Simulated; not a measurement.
**Calculated with an electronic-structure code: MoPt2, vacancy hop by nudged elastic band**

input.yaml:

```yaml
crystal:
  lattice:
    - [0.0, -4.8e-07, 7.907594]
    - [5.550464, 0.0, 0.0]
    - [2.775232, 8.31963624, -3.9537965]
  atoms:
    - { symbol: Mo, position: [0.00219654, 0.00171873, 0.00327781] }
    - { symbol: Pt, position: [0.32535235, 0.17010555, 0.14973796] }
    - { symbol: Mo, position: [-0.00278424, -0.00297145, 0.49759653] }
    - { symbol: Pt, position: [0.17608448, 0.32669072, 0.85882452] }
    - { symbol: Pt, position: [0.31937597, 0.17067442, 0.64492234] }
    - { symbol: Mo, position: [0.00025039, 0.50358317, -0.00126441] }
    - { symbol: Pt, position: [0.17432628, 0.82264439, 0.35259339] }
    - { symbol: Pt, position: [0.32247198, 0.68252994, 0.14516062] }
    - { symbol: Mo, position: [0.00250064, 0.51020703, 0.50084366] }
    - { symbol: Pt, position: [0.1808086, 0.82339021, 0.85579084] }
    - { symbol: Pt, position: [0.32487408, 0.67687781, 0.64420829] }
    - { symbol: Mo, position: [0.49642639, -0.00594056, 0.00102388] }
    - { symbol: Pt, position: [0.67843516, 0.32193649, 0.35869598] }
    - { symbol: Pt, position: [0.82966339, 0.17474416, 0.15130604] }
    - { symbol: Mo, position: [0.49647035, 0.0007139, 0.4974695] }
    - { symbol: Pt, position: [0.67648528, 0.32729577, 0.85262055] }
    - { symbol: Pt, position: [0.82315339, 0.17552382, 0.64825514] }
    - { symbol: Mo, position: [0.50508555, 0.49935072, 0.00299269] }
    - { symbol: Pt, position: [0.67759912, 0.81856353, 0.35619859] }
    - { symbol: Pt, position: [0.82150987, 0.67954663, 0.14410778] }
    - { symbol: Mo, position: [0.5013048, 0.49985148, 0.50197248] }
    - { symbol: Pt, position: [0.67663342, 0.82492079, 0.8508031] }
    - { symbol: Pt, position: [0.82397154, 0.67429553, 0.65115131] }
kpoints:
  mp_grid: { grid: [2, 3, 2] }
magnetization:
  spin_polarized: false
scf:
  occupations: { method: gaussian, width: 0.1 }
hamiltonian:
  pseudopotentials: { kind: paw }
  xc: pbe
basis:
  ecutwfc: 420
neb:
  images: 5
  relax_end_points: true
  climbing: true
  f_tol: 0.1
  max_iterations: 40
  order_check: false
  final_atoms:
    - { symbol: Mo, position: [0.00219654, 0.00171873, 0.00327781] }
    - { symbol: Pt, position: [0.32535235, 0.17010555, 0.14973796] }
    - { symbol: Mo, position: [-0.00278424, -0.00297145, 0.49759653] }
    - { symbol: Pt, position: [0.17608448, 0.32669072, 0.85882452] }
    - { symbol: Pt, position: [0.31937597, 0.17067442, 0.64492234] }
    - { symbol: Mo, position: [0.00025039, 0.50358317, -0.00126441] }
    - { symbol: Pt, position: [0.17432628, 0.82264439, 0.35259339] }
    - { symbol: Pt, position: [0.32247198, 0.68252994, 0.14516062] }
    - { symbol: Mo, position: [0.00250064, 0.51020703, 0.50084366] }
    - { symbol: Pt, position: [0.1808086, 0.82339021, 0.85579084] }
    - { symbol: Pt, position: [0.32487408, 0.67687781, 0.64420829] }
    - { symbol: Mo, position: [0.49642639, -0.00594056, 0.00102388] }
    - { symbol: Pt, position: [0.67843516, 0.32193649, 0.35869598] }
    - { symbol: Pt, position: [0.82966339, 0.17474416, 0.15130604] }
    - { symbol: Mo, position: [0.49647035, 0.0007139, 0.4974695] }
    - { symbol: Pt, position: [0.67648528, 0.32729577, 0.85262055] }
    - { symbol: Pt, position: [0.82315339, 0.17552382, 0.64825514] }
    - { symbol: Mo, position: [0.50508555, 0.49935072, 0.00299269] }
    - { symbol: Pt, position: [0.67759912, 0.81856353, 0.35619859] }
    - { symbol: Pt, position: [1.17823536, 0.32427159, 0.35256978] }
    - { symbol: Mo, position: [0.5013048, 0.49985148, 0.50197248] }
    - { symbol: Pt, position: [0.67663342, 0.82492079, 0.8508031] }
    - { symbol: Pt, position: [0.82397154, 0.67429553, 0.65115131] }
```

The command:

```bash
dft run input.yaml --threads 4 --pin off --max-ram 8192MiB --backend cpu --events-out ev --progress --plain --runs-dir out
```

Origin of the cell: a database entry, scaled a little.

The cell is 2×2×2 cells of MoPt2 with one Pt taken out; atom 20 (Pt) hops into the empty site, 2.99 Å away before the end points are relaxed. All atoms were shaken by about 0.02 Å first.

Output (shortened):

```
Warning: neb: disabling space-group detection — the band's intermediate images generally break the endpoint symmetry, so no spatial operation reduces the k-mesh or symmetrises the density, ex […]
Pseudopotentials: kind: paw
Pseudopotential: Mo, paw, valence charge 14, recommended cutoff 420 eV (normal), Mo.paw
Pseudopotential: Pt, paw, valence charge 18, recommended cutoff 420 eV (normal), Pt.paw
Functional definition: PBE
  exchange = pbe_x(kappa = kappa, mu = beta*pi^2/3)
  correlation = pbe_c(beta = beta)
parallel-image band execution: 4 concurrent image workers
NEB image 0
Crystal: 23 atoms, lattice volume = 365.156 Å³
Basis set: ecut = 420 eV, 7163 PW (Γ), exchange–correlation on 108×80×144 points (8 copies of the dense FFT grid, shifted against one another)
Bands: 230, of which v1, the nominal top of the filled ones, is band 191 counted from 1 (190 counted from 0)
[… 6 lines left out …]
Initial density: superposition of atomic densities (neutral atoms: chi_scale 0, normalization atom), corrected by the library's trained network
Functional: x = pbe(κ = 0.804, μ = 0.219515), c = pbe(β = 0.066725)
SCF iter   1: F=—  HF=-227495.791535 eV  Δρ=6.97e-3  dr2=1.11e-1  defer=25
SCF iter   2: F=—  HF=-227495.798658 eV  Δρ=3.80e-3  dr2=3.57e-2  defer=25
SCF iter   3: F=—  HF=-227495.800971 eV  Δρ=4.86e-4  dr2=1.29e-3  defer=25
[… 2 lines left out …]
SCF iter   6: F=—  HF=-227495.801532 eV  Δρ=1.61e-5  dr2=3.61e-6  defer=25
SCF iter   7: F=—  HF=-227495.801533 eV  Δρ=7.12e-6  dr2=6.89e-7  defer=25
SCF iter   8: F=-227495.801532 eV  HF=-227495.801533 eV  Δρ=2.73e-6  dr2=6.64e-8
NEB iter   1: max|band force component| = 3.669e0 eV/Å  barrier→ = 3.2946 eV  barrier← = 3.2945 eV  Δτ_max = 0.1990 Å  (66 SCF iters)
NEB iter   2: max|band force component| = 9.038e-1 eV/Å  barrier→ = 2.1789 eV  barrier← = 2.1788 eV  Δτ_max = 0.0766 Å  (40 SCF iters)
NEB iter   3: max|band force component| = 2.000e-1 eV/Å  barrier→ = 2.0045 eV  barrier← = 2.0044 eV  CI = image 3  Δτ_max = 0.0288 Å  (35 SCF iters)
NEB iter   4: max|band force component| = 7.784e-2 eV/Å  barrier→ = 1.9875 eV  barrier← = 1.9874 eV  CI = image 3  Δτ_max = 0.0000 Å  (30 SCF iters)
--- NEB band (7 images, 4 band iterations, 171 SCF iterations, 85 more in tests of the images' electronic states and relaxations of end points) ---
  forward barrier  = 1.987499 eV
  backward barrier = 1.987379 eV
  lagrangian_above_aufbau_ev (what the smearing adds, to first order; not taken off the barriers): saddle image -0.032602 eV, end points -0.027939 and -0.027847 eV
  climbing image's point = of an order that was not read
  energies are F+E_penalty+E_count in eV, relative to image 0
  image     s (Å)  Δ vs image 0  max|band force component| (eV/Å)
      0    0.0000      0.000000                                 —
      1    0.4757      0.450708                          6.790e-2
      2    0.9519      1.467254                          7.784e-2
  *   3    1.4283      1.987499                          5.638e-2
      4    1.9049      1.466817                          7.768e-2
      5    2.3813      0.450166                          6.793e-2
      6    2.8572      0.000120                                 —
```

The converged band:

| image | path over all atoms (Å) | ΔF (eV) | Pt x | y | z (Å) |
| --- | --- | --- | --- | --- | --- |
| 0 | 0.00 | 0.000 | 4.14 | 1.41 | 5.99 |
| 1 | 0.48 | 0.451 | 3.91 | 1.60 | 6.25 |
| 2 | 0.95 | 1.467 | 3.68 | 1.85 | 6.57 |
| 3 | 1.43 | 1.987 | 3.47 | 2.09 | 6.92 |
| 4 | 1.90 | 1.467 | 3.26 | 2.33 | 7.27 |
| 5 | 2.38 | 0.450 | 3.03 | 2.58 | 7.58 |
| 6 | 2.86 | 0.000 | 2.80 | 2.77 | 7.84 |

Highest image (3), forces in eV/Å:

```xyz
23
Lattice="0.000 0.000 7.908 5.550 0.000 0.000 2.775 8.320 -3.954" Properties=species:S:1:pos:R:3:forces:R:3 pbc="T T T" image=3
Mo   -0.114    0.048   -0.035    0.021    0.013    0.013
Pt    1.401    1.400    1.961   -0.005    0.011   -0.029
Mo    1.506    4.128   -1.942   -0.022   -0.013   -0.013
Pt    4.108    7.002   -1.923   -0.011    0.008   -0.035
Pt    2.785    5.452    0.018   -0.002   -0.007    0.021
Mo    2.711   -0.114    0.008   -0.017   -0.025    0.004
Pt    5.769    2.846    0.030    0.040    0.020    0.033
Pt    4.130    1.438    1.888   -0.019   -0.005    0.016
Mo    4.231    4.290   -1.986    0.017    0.025   -0.004
Pt    6.883    6.964   -1.984   -0.015   -0.014   -0.014
Pt    5.569    5.519    0.023    0.004    0.011   -0.001
Mo   -0.117    0.041    3.948   -0.051    0.008   -0.024
Pt    2.813    2.738    4.042    0.019    0.005   -0.015
Pt    1.174    1.330    5.901   -0.040   -0.020   -0.033
Mo    1.509    4.135    1.982    0.052   -0.008    0.023
Pt    4.149    6.976    1.954   -0.004   -0.011    0.002
Pt    2.835    5.532    3.960    0.015    0.014    0.014
Mo    2.822    0.006    3.964    0.056    0.017    0.020
Pt    5.542    2.776    3.969    0.005   -0.011    0.029
Pt    3.472    2.088    6.919    0.000    0.000    0.000
Mo    4.121    4.171    1.966   -0.056   -0.017   -0.020
Pt    6.933    7.044    1.959    0.002    0.007   -0.021
Pt    5.610    5.494    3.900    0.010   -0.008    0.035
```

Barrier of this path: 1.99 eV forwards, 1.99 eV backwards, after 4 band iterations.

Caveats: no moments, though an odd count or open d shells may carry them; no spin-orbit coupling, though heavy elements are present; the k mesh is coarse if the cell is a metal; a small cell with a neutral vacancy and no spin, whose shape can make like sites unlike; the cell is held at a rescaled volume, and strain moves barriers; the hop was drawn among near neighbours and need not be the easiest path; few images and a loose tolerance, and neither the top nor the ends were tested for their order.

The run took 13 min on 4 threads of Arm Neoverse V2, on a shared host, peak memory 3.9 GiB, from the program's own first density.
